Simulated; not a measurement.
Set up this calculation, as the native input.

| Item | Value |
| --- | --- |
| Task | relaxation of cell and atoms |
| Functional | PBEsol |
| Potentials or basis | all-electron LAPW, scalar-relativistic |
| Basis error allowed | 0.002 eV/atom |
| k mesh | 9 × 9 × 9 |
| Occupations | fermi-dirac, width 0.05 eV |
| Spin | no spin polarisation |

Crystal: CuO.

```xyz
2
Lattice="0.0000 2.1166 2.1166 2.1166 0.0000 2.1166 2.1166 2.1166 0.0000" Properties=species:S:1:pos:R:3 pbc="T T T"
Cu    1.9814    1.9843    0.1219
O     2.2518    2.2488    1.9946
```

The cell comes from a database or a generator and needn't be the stable form of this composition.

The input as run:

input.yaml

```yaml
crystal:
  lattice:
    - [0.0, 2.11656, 2.11656]
    - [2.11656, 0.0, 2.11656]
    - [2.11656, 2.11656, 0.0]
  atoms:
    - { symbol: Cu, position: [0.02949772, 0.02810087, 0.90802599] }
    - { symbol: O, position: [0.47050228, 0.47189913, 0.59197401] }
kpoints:
  mp_grid: { grid: [9, 9, 9] }
scf:
  occupations: { method: fermi_dirac, width: 0.05 }
hamiltonian:
  xc: pbesol
  pseudopotentials: { kind: all_electron, lapw: { basis_error: 0.002 } }
output:
  forces: true
  stress: true
relax:
  f_tol: 0.005
  max_steps: 60
  cell: {}
```

Potentials or basis: all-electron LAPW, scalar-relativistic.

Run with:

```bash
$ dft run input.yaml --threads 1 --pin off --max-ram 3072MiB --backend cpu --events-out ev --progress --plain --runs-dir out
```

Results of the run:

| Quantity | Value |
| --- | --- |
| Relaxed volume | 9.09 Å³/atom |
| Relaxed cell | a = 2.951 Å, b = 2.951 Å, c = 2.952 Å, α = 60.00°, β = 60.00°, γ = 60.00° |
| Space group after relaxing (to 0.05 Å) | Fm-3m (No. 225) |
| Energy gained by relaxing | 196.7 meV/atom |
| Ionic steps | 8 |
| Pressure after relaxing | 0.0 GPa |

Caveat: the k mesh is thin for a metal, which can move the energy by tens of meV per atom; the run has no spin polarisation.

Wall time 6.4 min on 1 thread of Arm Neoverse V2, with other jobs on the host, peak memory 0.75 GiB.
